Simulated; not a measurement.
# Ir: the equilibrium cell

The equilibrium cell and energy of Ir in the structure given, which may be a polymorph.

Method: DFT r2SCAN, scalar-relativistic, plane waves, PAW.

**Experimental background.**

Iridium (fcc metal, Fm-3m): electronic spectra and dielectric response

Iridium is a face-centred cubic metal held together largely by a broad, partly filled 5d band that crosses the Fermi level, so its low-energy optical response joins free-carrier and interband parts. Reflectivity of a sputtered polycrystalline film on oxidised silicon at room temperature, analysed by Kramers–Kronig transformation and Drude–Lorentz fitting, gives a bound-charge dielectric constant at zero frequency of 48 ± 10 [3]. This excludes the Drude term and corresponds to the interband part of a calculated response. Because the crystal is cubic, the film gives the same optical information as a single crystal [3]. The interband absorption peaks include those at 1.0, 1.9, 3.1 and 4.2 eV; they are assigned to transitions from occupied to empty 5d bands with the help of a calculated density of states [3].

Valence-band photoemission on iridium powder places the d-band centre at −3.99 eV relative to the Fermi level [4]. The spectrum samples occupied states only, so a centre taken over the whole d band would lie higher.

The empty 5d states appear at the L₃ edge. The fitted white-line maximum of a powder at room temperature is at 11218.1 ± 0.1 eV [1], while the first derivative for a metal foil gives a threshold of 11215.8 eV [2]. The two mark different points of the edge and need not coincide.

For the metallic component of the 4f₇/₂ and 4f₅/₂ core levels, photoemission gives about 61.0 and 64.0 eV in an anodised Ir(Ni) film on glassy carbon [5], and 60.8 and 63.8 eV in a partly oxidised film grown by atomic layer deposition on NiO/Ni/ZrO₂/n-Si [6]. The spin-orbit splitting is 3.0 eV in both.

Sources

[1] "Spin-Orbit Coupling in Iridium-Based 5d Compounds Probed by X-ray Absorption Spectroscopy" (2012, arXiv:1205.6540)
[2] "Iridium Single Atoms to Nanoparticles: Nurturing the Local Synergy with Cobalt‐Oxide Supported Palladium Nanoparticles for Oxygen Reduction Reaction" (2024, doi:10.1002/advs.202404076)
[3] "Dielectric constants of Ir, Ru, Pt, and IrO2: Contributions from bound charges" (2006, arXiv:cond-mat/0607027)
[4] "Sub-10-nm-sized Au@AuxIr1−x metal-core/alloy-shell nanoparticles as highly durable catalysts for acidic water splitting" (2024, doi:10.1093/nsr/nwae056)
[5] "Oxygen Evolution Reaction at IrO2/Ir(Ni) Film Electrodes Prepared by Galvanic Replacement and Anodization: Effect of Precursor Ni Film Thickness" (2019, doi:10.3390/molecules24112095)
[6] "Atomically dispersed iridium catalysts on silicon photoanode for efficient photoelectrochemical water splitting" (2023, doi:10.1038/s41467-023-36335-0)

The values used for the comparison:

“Phase stability and electronic structure of iridium metal at the megabar range”, 2019, pmc:6586894 reports, for a powder of Ir: lattice constant a 3.837 ± 0.001 Å.

The runs below are set against these values where they give the same quantity.

### 1 Starting point

The structure is cubic, space group Fm-3m (No. 225). Conventional cell: a = 3.854 Å, b = 3.854 Å, c = 3.854 Å, α = 90.00°, β = 90.00°, γ = 90.00°. Ir (site symmetry m-3m) has 12 Ir at 2.73 Å as nearest neighbours.

As a file:

```
CELL_PARAMETERS angstrom
0.00000 1.92696 1.92696
1.92696 0.00000 1.92696
1.92696 1.92696 0.00000
ATOMIC_POSITIONS crystal
Ir 0.00000 0.00000 0.00000
```

The structure comes from the Materials Project (structure only).

### 2 Quick check of gap, pressure and forces

Input file input.yaml:

```yaml
crystal:
  lattice:
    - [0.0, 1.9269646676, 1.9269646676]
    - [1.9269646676, 0.0, 1.9269646676]
    - [1.9269646676, 1.9269646676, 0.0]
  atoms:
    - { symbol: Ir, position: [0.0, 0.0, 0.0] }
basis:
  ecutwfc: 500
kpoints:
  mp_grid: { grid: [8, 8, 8] }
hamiltonian:
  xc: r2scan
scf:
  occupations: { method: gaussian, width: 0.1 }
output:
  forces: true
  stress: true
  eigenvalues: true
```

Output (excerpt; [...] marks lines left out):

```text
Warning: RAYON_NUM_THREADS=2 ignored (pool sized by the plan → 2); use --threads N
[...]
Pseudopotentials: kind: paw
Pseudopotential: Ir, paw, valence charge 17, recommended cutoff 500 eV (meta_gga), Ir.paw
Functional definition: r2SCAN
[...]
Crystal: 1 atoms, lattice volume = 14.310 Å³
Basis set: ecut = 500 eV, 339 PW (Γ), exchange–correlation on 80×80×80 points (64 copies of the dense FFT grid, shifted against one another)
Bands: 13, of which v1, the nominal top of the filled ones, is band 9 counted from 1 (8 counted from 0)
Symmetry: 48 space group operations
Space group: Fm-3m (ITA 225), of the structure as read, at distance tolerance 2.4e-5 Å
k-points: 29 of 512
[...]
SCF iter   1: F=—  HF=-11948.627633 eV  |F-HF|=—  |Δ(HF+E_count)|=         —  Δρ=1.43e-2  dr2=1.04e-2  dr2_τ=3.97e-2  ethr=1.77e-3  ⟨swp⟩=5.1  Hψ=2172  notcnv=0
[...]
SCF iter   6: F=-11948.654954 eV  HF=-11948.654954 eV  |F-HF|=2.08e-9  |Δ(HF+E_count)|=   7.63e-8  Δρ=1.38e-5  dr2=1.70e-8  dr2_τ=1.47e-9  ethr=5.88e-10  ⟨swp⟩=6.0  Hψ=1626  notcnv=0
[...]
SCF converged after 6 iterations
Free energy (F): -11948.654954 eV
[...]
E sigma→0 (E₀):  -11948.651561 eV
Entropy (-TS):   -0.006786 eV (-6.786 meV/atom)
Fermi energy:    25.284181 eV
[...]
--- Forces (eV/Å), atoms counted from 1 ---
  atom   1  Ir    -0.00000000    -0.00000000    -0.00000000
[...]
--- Stress (GPa, compression-positive) ---
       -1.391195      -0.000000      -0.000000
       -0.000000      -1.391195      -0.000000
       -0.000000      -0.000000      -1.391195
  P = ⅓ Tr σ = -1.3912 GPa (-13.912 kbar)
--- Band table (eV; the first three rows and the last of 29) ---
  k-point 0: bands = ["-69.6846", "-25.5280", "-25.5280", "-25.5280", "13.8258", "21.2852", "21.2852", "21.2852", "23.9409", "23.9409", "39.4818", "45.2322", "45.2322"]
[...]
```

Wall time 1.3 s (2 threads of an Arm CPU, shared host); peak memory 0.35 GiB.

From the probe: pressure -1.4 GPa, largest force 0.00 eV/Å, gap on this mesh none (metal). By this gap the next run takes a mesh of 18×18×18.

### 3 Relaxing cell and atoms

input.yaml: that of step 2 with these lines changed.

```diff
@@ -10,3 +10,3 @@
 kpoints:
-  mp_grid: { grid: [8, 8, 8] }
+  mp_grid: { grid: [18, 18, 18] }
 hamiltonian:
@@ -19 +19,6 @@
   eigenvalues: true
+relax:
+  adjacent_minimum: "off"
+  f_tol: 0.005
+  max_steps: 80
+  cell: { stress_tol: 0.05 }
```

Output:

```text
Warning: RAYON_NUM_THREADS=2 ignored (pool sized by the plan → 2); use --threads N
Engine: dft, aarch64-unknown-linux-gnu
Pseudopotentials: kind: paw
Pseudopotential: Ir, paw, valence charge 17, recommended cutoff 500 eV (meta_gga), Ir.paw
Functional definition: r2SCAN
  parameter k0 = 0.174
  parameter k1 = 0.065
  parameter a1 = 4.9479
  exchange = r2scan_x(k0 = k0, k1 = k1, a1 = a1)
  correlation = r2scan_c
Crystal: 1 atoms, lattice volume = 14.310 Å³
Basis set: ecut = 500 eV, 339 PW (Γ), exchange–correlation on 80×80×80 points (64 copies of the dense FFT grid, shifted against one another)
Bands: 13, of which v1, the nominal top of the filled ones, is band 9 counted from 1 (8 counted from 0)
Symmetry: 48 space group operations
Space group: Fm-3m (ITA 225), of the structure as read, at distance tolerance 2.4e-5 Å
k-points: 195 of 5832
Non-local potential: Ir, projectors of the file, l = 0: 3, l = 1: 2, l = 2: 2, l = 3: 1
PAW form: soft (Blöchl's): semilocal exchange-correlation on the pseudo side does not see the compensation charge
PAW frozen core: Ir, regenerated for the run's functional (the file was generated under x = pbe(κ = 0.804, μ = 0.2195149727645171), c = pbe(β = 0.06672455060314922))
PAW one-centre angular grid: Ir, 590 points (default); XC on 160 Gauss nodes
Initial density: superposition of atomic densities (neutral atoms: chi_scale 0, normalization atom), corrected by the library's trained network
Initial wavefunctions: pseudopotential atomic-orbital guess
Functional: x = r2scan, c = r2scan; τ floored in thin density (d = 2e-4 eV/Å³)
SCF iter   1: F=—  HF=-11948.699816 eV  |F-HF|=—  |Δ(HF+E_count)|=         —  Δρ=1.10e-2  dr2=7.57e-3  dr2_τ=3.60e-2  ethr=1.77e-3  ⟨swp⟩=5.1  Hψ=14637  notcnv=0
preconditioner: auto → none  [metal: Δε(μ)=0.005 eV  Ē_g=14.783 eV  σ=0.100 eV  W_gap=0.03  n_scr=0 (ndim 8)  ℏωp=29.4 eV  f_vac=0.000  D(μ)=1.00/eV (n_scr^D=14)]
SCF iter   2: F=—  HF=-11948.725596 eV  |F-HF|=—  |Δ(HF+E_count)|=   2.58e-2  Δρ=5.17e-3  dr2=8.49e-4  dr2_τ=4.39e-4  ethr=4.45e-5  ⟨swp⟩=2.0  Hψ=5762  notcnv=0  defer=81
SCF iter   3: F=—  HF=-11948.726291 eV  |F-HF|=—  |Δ(HF+E_count)|=   6.95e-4  Δρ=1.64e-3  dr2=8.10e-5  dr2_τ=2.71e-5  ethr=4.99e-6  ⟨swp⟩=2.1  Hψ=2906  notcnv=0  defer=81
SCF iter   4: F=—  HF=-11948.726376 eV  |F-HF|=—  |Δ(HF+E_count)|=   8.43e-5  Δρ=1.35e-4  dr2=9.70e-7  dr2_τ=1.03e-7  ethr=4.77e-7  ⟨swp⟩=2.2  Hψ=3547  notcnv=0  defer=81
SCF iter   5: F=—  HF=-11948.726376 eV  |F-HF|=—  |Δ(HF+E_count)|=   8.00e-7  Δρ=3.52e-5  dr2=1.06e-7  dr2_τ=1.50e-8  ethr=5.70e-9  ⟨swp⟩=2.0  Hψ=3711  notcnv=0  defer=81
SCF iter   6: F=-11948.726376 eV  HF=-11948.726376 eV  |F-HF|=8.73e-10  |Δ(HF+E_count)|=   3.48e-8  Δρ=1.10e-5  dr2=1.16e-8  dr2_τ=1.04e-9  ethr=5.88e-10  ⟨swp⟩=5.6  Hψ=9047  notcnv=0
SCF 1 converged in 6 iterations: F = -11948.726376 eV  dr2 = 1.16e-8
relax step   1: F+E_penalty+E_count = -11948.72637634 eV  Δ(F+E_penalty+E_count) = +0.000e0 eV  max|allowed force component| = 0.000e0 eV/Å  Δτ_max = 0.0000 Å  P = -2.817 GPa  Ω = 14.310 Å³  (6 SCF iters, dr2 threshold 1.00e-7 eV, accepted)
Crystal: 1 atoms, lattice volume = 13.998 Å³
Initial density: handed on by an earlier stage of this run
Initial wavefunctions: those handed on with the density
iter 1 solved again at ethr=1.42e-6 eV; its pass at ethr=3.10e-3 eV (dr2=2.41e-4 eV) is discarded
SCF iter   1: F=—  HF=-11948.709553 eV  |F-HF|=—  |Δ(HF+E_count)|=         —  Δρ=1.31e-3  dr2=2.03e-4  dr2_τ=1.78e-2  ethr=1.42e-6  ⟨swp⟩=1.4  Hψ=17022  notcnv=0
preconditioner: auto → none  [metal: Δε(μ)=0.008 eV  Ē_g=15.055 eV  σ=0.100 eV  W_gap=0.04  n_scr=0 (ndim 8)  ℏωp=29.8 eV  f_vac=0.000  D(μ)=0.95/eV (n_scr^D=14)]
SCF iter   2: F=—  HF=-11948.724008 eV  |F-HF|=—  |Δ(HF+E_count)|=   1.45e-2  Δρ=8.40e-4  dr2=7.81e-5  dr2_τ=3.55e-5  ethr=1.20e-6  ⟨swp⟩=2.0  Hψ=4213  notcnv=0
SCF iter   3: F=—  HF=-11948.723991 eV  |F-HF|=—  |Δ(HF+E_count)|=   1.72e-5  Δρ=3.95e-4  dr2=1.17e-5  dr2_τ=2.60e-6  ethr=4.59e-7  ⟨swp⟩=2.3  Hψ=3555  notcnv=0
SCF iter   4: F=—  HF=-11948.724004 eV  |F-HF|=—  |Δ(HF+E_count)|=   1.28e-5  Δρ=1.96e-4  dr2=5.09e-6  dr2_τ=5.84e-7  ethr=6.87e-8  ⟨swp⟩=2.0  Hψ=4017  notcnv=0
SCF iter   5: F=—  HF=-11948.724003 eV  |F-HF|=—  |Δ(HF+E_count)|=   1.33e-6  Δρ=7.85e-5  dr2=8.18e-7  dr2_τ=4.41e-8  ethr=3.00e-8  ⟨swp⟩=2.1  Hψ=3531  notcnv=0
SCF iter   6: F=-11948.724002 eV  HF=-11948.724002 eV  |F-HF|=4.91e-8  |Δ(HF+E_count)|=   2.40e-7  Δρ=2.39e-5  dr2=7.43e-8  dr2_τ=5.15e-9  ethr=5.88e-10  ⟨swp⟩=2.8  Hψ=9278  notcnv=0
SCF 2 converged in 6 iterations: F = -11948.724002 eV  dr2 = 7.43e-8
relax step   2: F+E_penalty+E_count = -11948.72400238 eV  Δ(F+E_penalty+E_count) = +2.374e-3 eV  max|allowed force component| = 0.000e0 eV/Å  Δτ_max = 0.0000 Å  P = +5.676 GPa  Ω = 13.998 Å³  energy of the carried Pulay correction = +2.301e-4 eV  (6 SCF iters, dr2 threshold 1.00e-7 eV, rejected (line search))
Crystal: 1 atoms, lattice volume = 14.205 Å³
iter 1 solved again at ethr=6.50e-7 eV; its pass at ethr=3.10e-3 eV (dr2=1.11e-4 eV) is discarded
SCF iter   1: F=—  HF=-11948.720446 eV  |F-HF|=—  |Δ(HF+E_count)|=         —  Δρ=1.01e-3  dr2=1.29e-4  dr2_τ=7.99e-3  ethr=6.50e-7  ⟨swp⟩=2.0  Hψ=16913  notcnv=0
preconditioner: auto → none  [metal: Δε(μ)=0.014 eV  Ē_g=14.814 eV  σ=0.100 eV  W_gap=0.08  n_scr=0 (ndim 8)  ℏωp=29.6 eV  f_vac=0.000  D(μ)=0.99/eV (n_scr^D=14)]
SCF iter   2: F=—  HF=-11948.727431 eV  |F-HF|=—  |Δ(HF+E_count)|=   6.99e-3  Δρ=7.32e-4  dr2=6.55e-5  dr2_τ=2.73e-5  ethr=6.50e-7  ⟨swp⟩=2.0  Hψ=4214  notcnv=0
SCF iter   3: F=—  HF=-11948.727412 eV  |F-HF|=—  |Δ(HF+E_count)|=   1.90e-5  Δρ=3.33e-4  dr2=1.07e-5  dr2_τ=2.08e-6  ethr=3.85e-7  ⟨swp⟩=2.1  Hψ=3483  notcnv=0
SCF iter   4: F=—  HF=-11948.727414 eV  |F-HF|=—  |Δ(HF+E_count)|=   2.00e-6  Δρ=1.93e-4  dr2=5.10e-6  dr2_τ=6.12e-7  ethr=6.27e-8  ⟨swp⟩=2.0  Hψ=4019  notcnv=0
SCF iter   5: F=—  HF=-11948.727414 eV  |F-HF|=—  |Δ(HF+E_count)|=   4.35e-7  Δρ=8.84e-5  dr2=1.07e-6  dr2_τ=5.09e-8  ethr=3.00e-8  ⟨swp⟩=2.0  Hψ=3414  notcnv=0
SCF iter   6: F=—  HF=-11948.727412 eV  |F-HF|=—  |Δ(HF+E_count)|=   2.16e-6  Δρ=3.09e-5  dr2=1.30e-7  dr2_τ=8.33e-9  ethr=6.32e-9  ⟨swp⟩=2.5  Hψ=3746  notcnv=0
SCF iter   7: F=—  HF=-11948.727412 eV  |F-HF|=—  |Δ(HF+E_count)|=   3.34e-8  Δρ=1.36e-5  dr2=2.49e-8  dr2_τ=2.42e-9  ethr=7.67e-10  ⟨swp⟩=2.0  Hψ=3354  notcnv=0
SCF iter   8: F=—  HF=-11948.727412 eV  |F-HF|=—  |Δ(HF+E_count)|=   7.14e-9  Δρ=3.79e-6  dr2=1.92e-9  dr2_τ=1.95e-10  ethr=1.47e-10  ⟨swp⟩=2.6  Hψ=3658  notcnv=0
SCF iter   9: F=—  HF=-11948.727412 eV  |F-HF|=—  |Δ(HF+E_count)|=  5.55e-10  Δρ=5.73e-7  dr2=4.32e-11  dr2_τ=4.69e-12  ethr=1.13e-11  ⟨swp⟩=2.3  Hψ=3545  notcnv=0
SCF iter  10: F=-11948.727412 eV  HF=-11948.727412 eV  |F-HF|=9.09e-12  |Δ(HF+E_count)|=  7.28e-12  Δρ=2.22e-8  dr2=1.78e-14  dr2_τ=5.18e-14  ethr=1.00e-12  ⟨swp⟩=5.0  Hψ=9294  notcnv=0
SCF 3 converged in 10 iterations: F = -11948.727412 eV  dr2 = 1.78e-14
relax step   3: F+E_penalty+E_count = -11948.72741214 eV  Δ(F+E_penalty+E_count) = -1.036e-3 eV  max|allowed force component| = 0.000e0 eV/Å  Δτ_max = 0.0000 Å  P = -0.084 GPa  Ω = 14.205 Å³  energy of the carried Pulay correction = +7.689e-5 eV  (10 SCF iters, accepted)
Crystal: 1 atoms, lattice volume = 14.202 Å³
iter 1 solved again at ethr=1.57e-10 eV; its pass at ethr=3.10e-3 eV (dr2=2.66e-8 eV) is discarded
SCF iter   1: F=—  HF=-11948.727414 eV  |F-HF|=—  |Δ(HF+E_count)|=         —  Δρ=1.51e-5  dr2=2.84e-8  dr2_τ=1.85e-6  ethr=1.57e-10  ⟨swp⟩=2.0  Hψ=16297  notcnv=0
preconditioner: auto → none  [metal: Δε(μ)=0.012 eV  Ē_g=14.836 eV  σ=0.100 eV  W_gap=0.07  n_scr=0 (ndim 8)  ℏωp=29.6 eV  f_vac=0.000  D(μ)=0.98/eV (n_scr^D=14)]
SCF iter   2: F=-11948.727415 eV  HF=-11948.727415 eV  |F-HF|=7.51e-9  |Δ(HF+E_count)|=   1.58e-6  Δρ=1.01e-5  dr2=1.23e-8  dr2_τ=5.45e-9  ethr=1.03e-10  ⟨swp⟩=2.7  Hψ=9401  notcnv=0
SCF 4 converged in 2 iterations: F = -11948.727415 eV  dr2 = 1.23e-8
relax step   4: F+E_penalty+E_count = -11948.72741529 eV  Δ(F+E_penalty+E_count) = -3.157e-6 eV  max|allowed force component| = 0.000e0 eV/Å  Δτ_max = 0.0000 Å  P = +0.002 GPa  Ω = 14.202 Å³  energy of the carried Pulay correction = +7.923e-5 eV  (2 SCF iters, dr2 threshold 1.75e-8 eV, accepted)
Initial wavefunctions: pseudopotential atomic-orbital guess (no wavefunctions were taken with the density)
iter 1 solved again at ethr=6.66e-9 eV; its pass at ethr=3.10e-3 eV (dr2=1.13e-6 eV) is discarded
SCF iter   1: F=—  HF=-11948.727339 eV  |F-HF|=—  |Δ(HF+E_count)|=         —  Δρ=2.70e-5  dr2=2.59e-8  dr2_τ=1.72e-7  ethr=6.66e-9  ⟨swp⟩=3.0  Hψ=20956  notcnv=0
preconditioner: auto → none  [metal: Δε(μ)=0.012 eV  Ē_g=14.835 eV  σ=0.100 eV  W_gap=0.07  n_scr=0 (ndim 8)  ℏωp=29.6 eV  f_vac=0.000  D(μ)=0.98/eV (n_scr^D=14)]
SCF iter   2: F=—  HF=-11948.727339 eV  |F-HF|=—  |Δ(HF+E_count)|=   6.51e-9  Δρ=1.21e-5  dr2=2.64e-9  dr2_τ=3.99e-9  ethr=1.53e-10  ⟨swp⟩=2.3  Hψ=4169  notcnv=0
SCF iter   3: F=—  HF=-11948.727339 eV  |F-HF|=—  |Δ(HF+E_count)|=   2.24e-9  Δρ=5.13e-6  dr2=4.54e-10  dr2_τ=5.07e-10  ethr=1.55e-11  ⟨swp⟩=2.0  Hψ=3348  notcnv=0
SCF iter   4: F=-11948.727339 eV  HF=-11948.727339 eV  |F-HF|=2.36e-11  |Δ(HF+E_count)|=  6.11e-10  Δρ=3.27e-7  dr2=3.34e-12  dr2_τ=1.94e-12  ethr=1.00e-12  ⟨swp⟩=4.0  Hψ=11794  notcnv=0
SCF 5 converged in 4 iterations: F = -11948.727339 eV  dr2 = 3.34e-12
relax step   5: F+E_penalty+E_count = -11948.72733868 eV  Δ(F+E_penalty+E_count) = +7.661e-5 eV  max|allowed force component| = 0.000e0 eV/Å  Δτ_max = 0.0000 Å  P = -0.003 GPa  Ω = 14.202 Å³  stress off target by 2.73e-3 GPa  SCF on the basis re-selected at this cell (its energy is not comparable with the rows above)  (4 SCF iters)
basis re-selected at this cell: Δ(F+E_penalty+E_count) = +7.661e-5 eV, ΔP = -0.004 GPa vs the last step (what re-selecting the basis moved, of the pressure what is left beyond the Pulay correction that the steps carried, after the strain that the cell walked since its last selection, with what the two solves' SCF thresholds leave and, on support functions, any second-order correction that the steps lacked; it is no measure of the basis error at this ecutwfc). This SCF's stress stands 2.73e-3 GPa from its target on what of the cell is left free (relax.cell.stress_tol is 5.00e-2 GPa) and its largest allowed force component is 0.00e0 eV/Å (relax.f_tol is 5.00e-3 eV/Å): within both
SCF converged after 4 iterations
Free energy (F): -11948.727339 eV
Harris-Foulkes:  -11948.727339 eV  (|F-HF|=2.36e-11)
Internal energy: -11948.722422 eV  (E = F + TS)
E sigma→0 (E₀):  -11948.724880 eV
Entropy (-TS):   -0.004916 eV (-4.916 meV/atom)
Fermi energy:    25.497785 eV
--- Per-component energies (eV) ---
  E_band       = -102.492499
  E_kinetic    = 623.506986
  E_local      = -1070.625765  (includes V_loc(G=0)·N_el)
  E_nonlocal   = 73.924183
  E_hartree    = 411.638308
  E_xc         = -255.489377
  E_vxc        = -333.601454  (∫ρ·V_xc dr)
  E_paw        = -9249.698688  (= ΣΔE_a)
  E_vpaw       = -239.681306  (= ΣTr[D̂ρ^β])
  E_aug_tail   = -0.000017  (compensation charges beyond the density's cutoff)
  E_vtau       = 20.708261  (kinetic-family band-sum trace: ∫τ·v_τ [+ j·A + Jᵃ·Aᵃ] dr)
  E_ewald      = -2481.661158
  E_core_change = -0.316894  (= ΣΔE_core)
  E_smearing   = -0.004916  (= −TS)
  E_closure    = 0.000000  (closes the sum)
  Σ components = -11948.727339   (vs F -11948.727339, Δ=0.00e0)
--- Forces (eV/Å), atoms counted from 1 ---
  atom   1  Ir    -0.00000000    -0.00000000     0.00000000
  max |Σ_I F_I| component: 6.16e-32 eV/Å
--- Stress (GPa, compression-positive) ---
       -0.002727      -0.000000      -0.000000
       -0.000000      -0.002727      -0.000000
       -0.000000      -0.000000      -0.002727
  P = ⅓ Tr σ = -0.0027 GPa (-0.027 kbar)
--- Band table (eV; the first three rows and the last of 195) ---
  k-point 0: bands = ["-69.4749", "-25.3084", "-25.3084", "-25.3084", "13.9871", "21.4746", "21.4746", "21.4746", "24.1722", "24.1722", "39.7223", "45.4947", "45.4947"]
  k-point 1: bands = ["-69.4727", "-25.3347", "-25.3120", "-25.3120", "14.1313", "21.3966", "21.5366", "21.5366", "24.1317", "24.1317", "39.9703", "44.8517", "45.7317"]
  k-point 2: bands = ["-69.4663", "-25.4102", "-25.3223", "-25.3223", "14.5486", "21.1967", "21.6981", "21.6981", "24.0442", "24.0442", "40.6526", "43.5043", "46.4234"]
  k-point 194: bands = ["-69.3766", "-25.9035", "-25.8200", "-25.6265", "18.9256", "19.9081", "21.0035", "23.6706", "27.0337", "34.0930", "34.1632", "35.5184", "39.3380"]
--- Relaxed structure (4 steps of the walk, 3 accepted, 1 SCFs on fresh bases) ---
  F+E_penalty+E_count = -11948.72733868 eV   max|allowed force component| = 0.000e0 eV/Å   (the final SCF, on the basis selected at the relaxed cell)
  cell:  # Å, volume = 14.2020 Å³
    - [-1.528611609868677e-34, 1.9220887784719565, 1.9220887784719565]
    - [1.9220887784719565, 5.795985687418733e-34, 1.9220887784719565]
    - [1.9220887784719565, 1.9220887784719565, -2.61137816685899e-34]
  atoms:
    - { symbol: Ir, position: [0.0, 0.0, 0.0] }
```

Wall time 23 s (2 threads of an Arm CPU, shared host); peak memory 0.42 GiB.

Step by step:

```csv
step,energy from step 1 (eV/cell),largest force component (eV/Å),pressure (GPa),volume (Å³)
1,0.0000,0.0000,-2.82,14.31
2,0.0024,0.0000,5.68,14.00
3,-0.0010,0.0000,-0.08,14.21
4,-0.0010,0.0000,0.00,14.20
5,-0.0010,0.0000,0.00,14.20
```

Step 1 is the start. Step 5 repeats the geometry before it on a plane-wave basis chosen anew for that cell, so its energy need not be comparable with the rows above. The walk judges its steps with a correction for the finite basis (Pulay term) that this column leaves out, so accepted steps can climb here and lower ones be refused.

Lengths and angles in the start's conventional setting:

|  | before | after | change |
| --- | --- | --- | --- |
| a (Å) | 3.854 | 3.844 | -0.3 % |
| b (Å) | 3.854 | 3.844 | -0.3 % |
| c (Å) | 3.854 | 3.844 | -0.3 % |
| volume (Å³/atom) | 14.31 | 14.20 | -0.8 % |
| shortest distance (Å) | 2.725 | 2.718 | -0.3 % |
| space group (0.01 Å) | Fm-3m | Fm-3m | same |

Forces and stress were held to the start's 48 operations: a distortion of lower symmetry was not tested.

### 4 Outcome

```
                      quantity                                                                      value
   relaxed cell (conventional)  a = 3.844 Å, b = 3.844 Å, c = 3.844 Å, α = 90.00°, β = 90.00°, γ = 90.00°
          space group (0.01 Å)                                                            Fm-3m (No. 225)
                        volume                                                              14.20 Å³/atom
energy, smearing taken to zero                                                        -11948.7249 eV/atom
               gap on the mesh                                                               none (metal)
            remaining pressure                                                                   0.00 GPa
```

**Reading.** The cell shrank by 0.8 % in volume on relaxing. A measured lattice constant a of Ir is 3.837 Å (powder; “Phase stability and electronic structure of iridium metal at the megabar range”, 2019, pmc:6586894); the calculated 3.844 Å misses it by +0.2 %. 2 values of this kind are on record in papers (3.837 to 3.838 Å); this one was drawn at random among those near their median, those with a stated uncertainty first. That is the cell relaxed with r2SCAN, without thermal expansion or zero-point motion. The mesh shows no gap. Spin-orbit coupling is left out for Ir.
